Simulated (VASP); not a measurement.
# HfO2 (Fm-3m) in VASP: further runs

Runs on HfO2. Level: PBE. Tasks: single point.

All numbers are computed with VASP 6.6.1; they aren't measurements. Logs are shortened: lines on timing, memory, paths and dates and some standing lists are left out, and cuts for length are marked.

### Step 1. The crystal as given

Symmetry: Fm-3m, No. 225, cubic system. Conventional cell: a = 5.115 Å, b = 5.115 Å, c = 5.115 Å, α = 90.00°, β = 90.00°, γ = 90.00°. Around Hf (site symmetry m-3m) lie 8 O at 2.21 Å. O (site symmetry -43m) is surrounded by 4 Hf at 2.21 Å.

Measurements of this composition are mostly on another form, of space group No. 14.

### Step 2. Single point, PBE

The input, INCAR:

```
ADDGRID  = False        
ALGO     = Normal         # electronic algorithm
EDIFF    = 1E-7           # SCF threshold, eV
ENCUT    = 400            # plane-wave cutoff, eV
GGA      = PE             # functional
ISIF     = 2              # what is computed and relaxed
ISMEAR   = 0              # smearing method
LASPH    = True           # aspherical terms in the spheres
LCHARG   = False          # write CHGCAR
LREAL    = False          # projectors in reciprocal space
LWAVE    = False          # write WAVECAR
NELM     = 100            # most SCF steps
PREC     = Accurate       # precision mode
SIGMA    = 0.05           # smearing width, eV
```

The input, KPOINTS:

```
k-points
0
Gamma
  8 8 8
```

The input, POSCAR:

```
HfO2
1.0
    0.0000000000      2.5575000000      2.5575000000
    2.5575000000      0.0000000000      2.5575000000
    2.5575000000      2.5575000000      0.0000000000
Hf O
1 2
Direct
    0.0000000000      0.0000000000      0.0000000000
    0.7500000000      0.7500000000      0.7500000000
    0.2500000000      0.2500000000      0.2500000000
```

Potentials or basis: VASP PAW PBE potentials, release 64 (Hf_pv, O).

Run with:

```bash
cat potpaw_PBE.64/Hf_pv/POTCAR potpaw_PBE.64/O/POTCAR > POTCAR
mpirun -np 1 vasp_std > vasp.out
```

OUTCAR:

```text
EDIFF = 1E-7
   ENCUT = 400
   GGA = PE
   ISIF = 2
   ISMEAR = 0
   LASPH = True
   LREAL = False
   NELM = 100
   PREC = Accurate

 Found     29 irreducible k-points:

 Following reciprocal coordinates:
            Coordinates               Weight
  0.000000  0.000000  0.000000      1.000000
  0.125000  0.000000  0.000000      8.000000
  0.250000  0.000000  0.000000      8.000000
  0.375000  0.000000  0.000000      8.000000
  0.500000  0.000000  0.000000      4.000000
  0.125000  0.125000  0.000000      6.000000
   k-points           NKPTS =     29   k-points in BZ     NKDIM =     29   number of bands    NBANDS=     15
   number of dos      NEDOS =    301   number of ions     NIONS =      3
   total plane-waves  NPLWV =  13824
   dimension x,y,z NGX =    24 NGY =   24 NGZ =   24
   dimension x,y,z NGXF=    48 NGYF=   48 NGZF=   48
   ions per type =               1   2
   NGX,Y,Z   is equivalent  to a cutoff of  11.03, 11.03, 11.03 a.u.
   NGXF,Y,Z  is equivalent  to a cutoff of  22.06, 22.06, 22.06 a.u.
 SYSTEM =  unknown system
   PREC   = accura    normal or accurate (medium, high low for compatibility)
   ISTART =      0    job   : 0-new  1-cont  2-samecut
   ICHARG =      2    charge: 1-file 2-atom 10-const
   ISPIN  =      1    spin polarized calculation?
   LNONCOLLINEAR =      F non collinear calculations
   LSORBIT =      F    spin-orbit coupling
   LASPH  =      T    aspherical Exc in radial PAW
   ENCUT  =  400.0 eV  29.40 Ry    5.42 a.u.   5.90  5.90  5.90*2*pi/ulx,y,z
   NELM   =    100;   NELMIN=  2; NELMDL= -5     # of ELM steps
   EDIFF  = 0.1E-06   stopping-criterion for ELM
   LREAL  =      F    real-space projection
   EDIFFG = 0.1E-05   stopping-criterion for IOM
   NSW    =      0    number of steps for IOM
   IBRION =     -1    ionic relax: 0-MD 1-quasi-New 2-CG
   NFREE  =      0    steps in history (QN), initial steepest desc. (CG)
   ISIF   =      2    stress and relaxation
   ISYM   =      2    0-nonsym 1-usesym 2-fastsym
   POTIM  = 0.5000    time-step for ionic-motion
   TEBEG  =    0.0;   TEEND  =   0.0 temperature during run
   PSTRESS=    0.0 pullay stress
   NELECT =      22.0000    total number of electrons
   NUPDOWN=      -1.0000    fix difference up-down
   EMIN   =  10.00;   EMAX   =-10.00  energy-range for DOS
   EFERMI =   0.00;   METHOD = LEGACY
   ISMEAR =     0;   SIGMA  =   0.05  broadening in eV -4-tet -1-fermi 0-gaus
   EFERMI_NEDOS =   21; number of points for ismear=-14 and -15
   IALGO  =     38    algorithm
   IMIX   =      4    mixing-type and parameters
     AMIX     =   0.40;   BMIX     =  1.00
     AMIX_MAG =   1.60;   BMIX_MAG =  1.00
  volume/ion in A,a.u.               =      11.15        75.26
  Fermi-wavevector in a.u.,A,eV,Ry     =   1.423607  2.690227 27.574337  2.026657
  Thomas-Fermi vector in A             =   2.544186
   LORBIT       =      0    0 simple, 1 ext, 2 COOP (PROOUT), +10 PAW based schemes
   GGA     = PE    functional components
   LHFCALC =     F    Hartree Fock is set to
   AEXX    =    0.0000 exact exchange contribution
   IVDW    =     0    specifies the selected vdW correction
   LEPSILON=     F    determine dielectric tensor
   LRPA    =     F    only Hartree local field effects (RPA)
 non-spin polarized calculation
 Gauss-broadening in eV      SIGMA  =   0.05
  energy-cutoff  :      400.00
  volume of cell :       33.46
 maximum number of plane-waves:       620
   NGX = 11   NGY = 11   NGZ = 11

 number of electron      21.9999984 magnetization

 Free energy of the ion-electron system (eV)
  ---------------------------------------------------
  ext. energy  EPLUGINS =         0.00000000
  ---------------------------------------------------
  free energy    TOTEN  =       -30.27097119 eV

  energy without entropy =      -30.27097119  energy(sigma->0) =      -30.27097119

 E-fermi :   4.3490     XC(G=0): -11.6961

 val. band max:        4.0525900126   @ k =   0.5000   0.5000   0.0000
 cond. band min:       7.7821963610   @ k =   0.5000   0.5000   0.0000
 fundamental gap:      3.7296063484
 Fermi energy:         4.3489632842

 k-point     1 :       0.0000    0.0000    0.0000
  band No.  band energies     occupation
      1     -25.7583      2.00000
      2     -25.7583      2.00000
      3     -25.7583      2.00000
      4     -14.5191      2.00000
      5     -11.6235      2.00000
      6      -1.1376      2.00000
      7      -1.1376      2.00000
      8      -1.1376      2.00000
      9       3.4511      2.00000
     10       3.4511      2.00000
     11       3.4511      2.00000
     12       7.8701      0.00000
     13       7.8701      0.00000
     14       9.6743      0.00000
     15      14.1484      0.00000

 k-point     2 :       0.1250    0.0000    0.0000
  band No.  band energies     occupation
      1     -25.8173      2.00000
      2     -25.7648      2.00000
      3     -25.7648      2.00000
      4     -14.3243      2.00000
      5     -11.7811      2.00000
      6      -0.9919      2.00000
      7      -0.9919      2.00000
      8      -0.7411      2.00000
      9       2.9965      2.00000
     10       3.1794      2.00000
     11       3.1794      2.00000
     12       8.1428      0.00000
     13       8.1428      0.00000
     14      10.2922      0.00000
     15      13.4935      0.00000

 k-point     3 :       0.2500    0.0000    0.0000
  band No.  band energies     occupation
      1     -25.9550      2.00000
      2     -25.7805      2.00000
      3     -25.7805      2.00000
      4     -13.8597      2.00000
      5     -12.1075      2.00000
      6      -0.6296      2.00000
      7      -0.6296      2.00000
      8       0.1818      2.00000
      9       2.0957      2.00000
     10       2.6753      2.00000
     11       2.6753      2.00000
     12       8.5533      0.00000
     13       8.5533      0.00000
     14      10.9447      0.00000
     15      13.0063      0.00000

 k-point     4 :       0.3750    0.0000    0.0000
  band No.  band energies     occupation
      1     -26.0863      2.00000
      2     -25.7961      2.00000
      3     -25.7961      2.00000
      4     -13.4467      2.00000
      5     -12.3157      2.00000
      6      -0.2677      2.00000
      7      -0.2677      2.00000
      8       1.0437      2.00000
      9       1.3384      2.00000
     10       2.3351      2.00000
     11       2.3351      2.00000
     12       8.6310      0.00000
     13       8.6310      0.00000
     14      10.6954      0.00000
     15      13.1993      0.00000

 k-point     5 :       0.5000    0.0000    0.0000
  band No.  band energies     occupation
      1     -26.1390      2.00000
      2     -25.8025      2.00000
      3     -25.8025      2.00000
      4     -13.3277      2.00000
      5     -12.3297      2.00000
      6      -0.1248      2.00000
      7      -0.1248      2.00000
      8       1.0391      2.00000
      9       1.3749      2.00000
     10       2.2449      2.00000
     11       2.2449      2.00000
     12       8.5634      0.00000
     13       8.5634      0.00000
     14      10.7868      0.00000
     15      13.0398      0.00000

 k-point     6 :       0.1250    0.1250    0.0000
  band No.  band energies     occupation
      1     -25.8221      2.00000
      2     -25.7744      2.00000
      3     -25.7744      2.00000
      4     -14.2556      2.00000
      5     -11.8339      2.00000
      6      -0.9754      2.00000
      7      -0.9754      2.00000
      8      -0.5218      2.00000
      9       2.1949      2.00000
     10       3.4754      2.00000
     11       3.4754      2.00000
     12       8.0590      0.00000
     13       8.2666      0.00000
     14      10.5110      0.00000
     15      13.5495      0.00000

 [... further k-points ...]

------------------------ aborting loop because EDIFF is reached ----------------------------------------

  FORCE on cell =-STRESS in cart. coord.  units (eV):
  Direction    XX          YY          ZZ          XY          YZ          ZX
  --------------------------------------------------------------------------------------
  -------------------------------------------------------------------------------------
  Total       -2.4864945     -2.4864945     -2.4864945      0.0000000     -0.0000000      0.0000000
  in kB     -119.0751560   -119.0751560   -119.0751560      0.0000000     -0.0000000      0.0000000
  external PRESSURE =    -119.0751560 kB  Pullay stress =       0.0000000 kB

 VOLUME and BASIS-vectors are now :
 -----------------------------------------------------------------------------
  energy-cutoff  :      400.00
  volume of cell :       33.46
      direct lattice vectors                 reciprocal lattice vectors
     0.000000000  2.557500000  2.557500000    -0.195503421  0.195503421  0.195503421
     2.557500000  0.000000000  2.557500000     0.195503421 -0.195503421  0.195503421
     2.557500000  2.557500000  0.000000000     0.195503421  0.195503421 -0.195503421

 POSITION                                       TOTAL-FORCE (eV/Angst)
 -----------------------------------------------------------------------------------
      0.00000      0.00000      0.00000        -0.000000     -0.000000     -0.000000
      3.83625      3.83625      3.83625         0.000000      0.000000      0.000000
      1.27875      1.27875      1.27875        -0.000000     -0.000000     -0.000000
 -----------------------------------------------------------------------------------
    total drift:                               -0.000000      0.000000      0.000000

  FREE ENERGIE OF THE ION-ELECTRON SYSTEM (eV)
  ---------------------------------------------------
  free  energy   TOTEN  =       -30.2709711922 eV

  energy  without entropy=      -30.2709711922  energy(sigma->0) =      -30.27097119
```

It took 26 s on 1 thread of AMD EPYC 7R43 (Zen 3), shared host; peak memory 0.1 GiB.

The run converged, but some of its settings lie outside the range that counts as converged, so its numbers aren't taken as properties of the crystal.

Results:

```
Free energy            : -30.2710 eV
Band gap on the k mesh : 3.73 eV, direct
```

Caveat: the cutoff is under 1.25 times the usual one of these potentials, so pressure, stress and relaxed cells hold a basis-set (Pulay) error; spin-orbit coupling is left out, which moves the levels of the heavy elements.

### Step 3. Single point, PBE

INCAR is that of step 2.

KPOINTS is that of step 2.

The input, POSCAR:

```
HfO2
1.0
    0.0000000000      2.5575000000      2.5575000000
    2.5575000000      0.0000000000      2.5575000000
    2.5575000000      2.5575000000      0.0000000000
Hf O
1 2
Direct
    0.0043290000      0.0365390000     -0.0536760000
    0.7378460000      0.7681010000      0.7539370000
    0.2618940000      0.2143190000      0.2323620000
```

Potentials or basis: VASP PAW PBE potentials, release 64 (Hf_pv, O).

Run with:

```bash
cat potpaw_PBE.64/Hf_pv/POTCAR potpaw_PBE.64/O/POTCAR > POTCAR
mpirun -np 1 vasp_std > vasp.out
```

It took 2.6 min on 1 thread of AMD EPYC 7R43 (Zen 3), shared host; peak memory 0.17 GiB.

These settings aren't checked as converged: the numbers below hold their error.

Results:

```yaml
Free_energy: -30.0632 eV
Largest_force: 1.713 eV/Å
Band_gap_on_the_k_mesh: 3.64 eV, indirect (least direct gap 3.65 eV)
```

Caveat: the cutoff is under 1.25 times the usual one of these potentials, so pressure, stress and relaxed cells hold a basis-set (Pulay) error; spin-orbit coupling is left out, which moves the levels of the heavy elements.
